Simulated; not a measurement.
(100) slab cut from the bulk of InSb, 15 Å of vacuum:

```yaml
crystal:
  lattice:
    - [4.63519, 0.00000, 0.00000]
    - [0.00000, 4.63519, 0.00000]
    - [0.00000, 0.00000, 24.83273]
  atoms:
    - { symbol: In, position: [0.50000, 0.50000, 0.30202] }
    - { symbol: Sb, position: [0.50000, 0.00000, 0.36801] }
    - { symbol: In, position: [0.00000, 0.00000, 0.43401] }
    - { symbol: Sb, position: [0.00000, 0.50000, 0.50000] }
    - { symbol: In, position: [0.50000, 0.50000, 0.56599] }
    - { symbol: Sb, position: [0.50000, 0.00000, 0.63199] }
    - { symbol: In, position: [0.00000, 0.00000, 0.69798] }
```

Computed with DFT r2SCAN, scalar-relativistic, plane waves, PAW. Settings: cutoff 500 eV, Γ-centred mesh 8×8×1 on the computed 7-atom cell, Gaussian smearing of 0.10 eV; no spin polarisation. The cell repeats along c with a dipole correction in the vacuum.

This base run converges in 10 iterations with a largest force of 0.647 eV/Å and a work function of 4.49 eV on the top face.

One setting at a time is then changed, some of them on purpose to poor values; changes count from the base run, energies are extrapolated to zero smearing, atoms stay where they are, and risky runs are capped at 50 to 100 iterations. The slab isn't stoichiometric (In4Sb3).

(1) What happens with the slab thickened to 11 atoms (same faces, atoms at the bulk's places)?

(2) What happens with field of -0.3 V/Å along c?

(3) What happens with k mesh 4×4×1?

(4) What happens with occupations cold 0.2 eV?

(5) What happens with n_extra_bands = 1?

Spin-orbit coupling is left out, which matters for the bands of heavy elements.

## Answers

(1) It converges in 11 iterations; Δφ top (eV) +0.05, largest force (eV/Å) 0.661.

(2) It converges in 15 iterations; ΔE (meV/atom) -9.9, largest force (eV/Å) 0.672, largest change of a force (eV/Å) 0.025.

(3) It converges in 11 iterations; ΔE (meV/atom) +15.4, Δφ top (eV) -0.02, largest force (eV/Å) 0.595, largest change of a force (eV/Å) 0.070.

(4) It converges in 10 iterations; ΔE (meV/atom) -1.2, Δφ top (eV) -0.01, largest force (eV/Å) 0.639, largest change of a force (eV/Å) 0.012.

(5) It converges in 10 iterations; ΔE (meV/atom) 0.0, Δφ top (eV) 0.00, largest force (eV/Å) 0.647, largest change of a force (eV/Å) 0.000.

Cost: 8 runs of about 12 core-minutes in all, on Intel Xeon 6975P-C (Granite Rapids) (shared hosts).